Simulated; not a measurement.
# CrBrO (Pmmn): equation of state

One table from this session's results is given with a row withheld; the runs are named, their logs left out.

Method: DFT PBE+U (U_eff = 3.7 eV on Cr 3d), scalar-relativistic, plane waves, PAW.

The runs add the D3(BJ) dispersion term to the functional named.

### The structure to begin with

It takes space group Pmmn (No. 59, orthorhombic). The conventional cell has a = 3.316 Å, b = 3.894 Å, c = 8.281 Å, α = 90.00°, β = 90.00°, γ = 90.00°. Around Cr (site symmetry mm2) lie 4 O at 2.00 to 2.07 Å and 2 Br at 2.49 Å. Around Br (site symmetry mm2) lie 2 Cr at 2.49 Å. O (site symmetry mm2) is surrounded by 4 Cr at 2.00 to 2.07 Å.

As a file:

```xyz
6
Lattice="3.3157 0.0000 0.0000 0.0000 3.8944 0.0000 0.0000 0.0000 8.2811" Properties=species:S:1:pos:R:3 pbc="T T T"
Cr    1.6579    1.9472    0.8382
Cr    0.0000    0.0000    7.4429
Br    0.0000    1.9472    2.6959
Br    1.6579    0.0000    5.5853
O     0.0000    1.9472    7.8803
O     1.6579    0.0000    0.4008
```

An earlier run at PBE+U (U_eff = 3.7 eV on Cr 3d) left this cell at 17.822 Å³/atom and 0.04 GPa (6×6×4 mesh).

Volume factors to run: 0.980, 1.020, 0.960, 1.040.

The first run:

File input.yaml:

```yaml
crystal:
  lattice:
    - [3.2934508378, 0.0, 0.0]
    - [0.0, 3.8682188579, 0.0]
    - [0.0, 0.0, 8.2255331427]
  atoms:
    - { symbol: Cr, position: [0.5, 0.5, 0.1012233517], spin: 2.8 }
    - { symbol: Cr, position: [0.0, 0.0, 0.8987766483], spin: 2.8 }
    - { symbol: Br, position: [0.0, 0.5, 0.3255434861] }
    - { symbol: Br, position: [0.5, 0.0, 0.6744565139] }
    - { symbol: O, position: [0.0, 0.5, 0.9516021269] }
    - { symbol: O, position: [0.5, 0.0, 0.0483978731] }
basis:
  ecutwfc: 420
  ecutrho_ratio: 4
kpoints:
  mp_grid: { grid: [6, 6, 4] }
hamiltonian:
  xc: pbe
  hubbard:
    sites:
      - { species: Cr, l: d, u_eff: 3.7, starting_ns: start.occupation_matrices }
    ns_hold: { iters: 6 }
  dispersion: d3bj
scf:
  occupations: { method: gaussian, width: 0.05 }
  lower_state_search: "off"
output:
  forces: true
  stress: true
  eigenvalues: true
  populations: true
magnetization:
  spin_polarized: true
relax:
  f_tol: 0.01
  max_steps: 40
  cell: { stress_tol: 0.1, fix: [volume] }
```

start.occupation_matrices holds the open shells' occupation matrices from the neighbouring geometry.

Launch:

```console
dft run input.yaml --threads 4 --pin off --max-ram 10240MiB --backend cpu --events-out ev --progress --plain --runs-dir out
```

Steps of the session up to this table: Scaling the volume by 0.980; Scaling the volume by 1.020; Volume × 0.960; Volume × 1.040.

One of the session's tables, all rows but one given; the rest of the session is left out.

It belongs to the step «The fit». 

```
volume (Å³/atom)  energy (meV/atom)  pressure (GPa)  gap (eV)  moment of atom 1 (μB)
          17.109               3.24            1.55      1.15                   2.53
          17.465               0.81            0.71      1.17                   2.54
          17.822               0.00            0.04      1.18                   2.55
          18.178                  ?               ?         ?                      ?
          18.535               1.74           -0.77      1.22                   2.55
```

Estimate the missing values for volume (Å³/atom) = 18.178.

Worked estimate for «energy (meV/atom)». A straight line through the neighbours (17.822, 0.00) and (18.535, 1.74) gives 0.00 + (1.74 − 0.00) × (18.178 − 17.822) / (18.535 − 17.822) = 0.87; a parabola fitted to 3 rows on both sides gives 0.31.

The run gave: energy (meV/atom): 0.44; pressure (GPa): -0.45; gap (eV): 1.20; moment of atom 1 (μB): 2.55. In «energy (meV/atom)» the line misses by +0.43 and the parabola by -0.13.

Caveats from the session: Warnings in the runs' records: relaxed geometry near dispersion switch, stability check not made.

Cost: 5 of the runs behind this (inputs of 6 atoms) took 43 to 48 s of wall time each (median 47 s), on 4 threads of Intel Xeon Platinum 8259CL (Skylake/Cascade Lake). The hosts were shared, and the program was a development build.
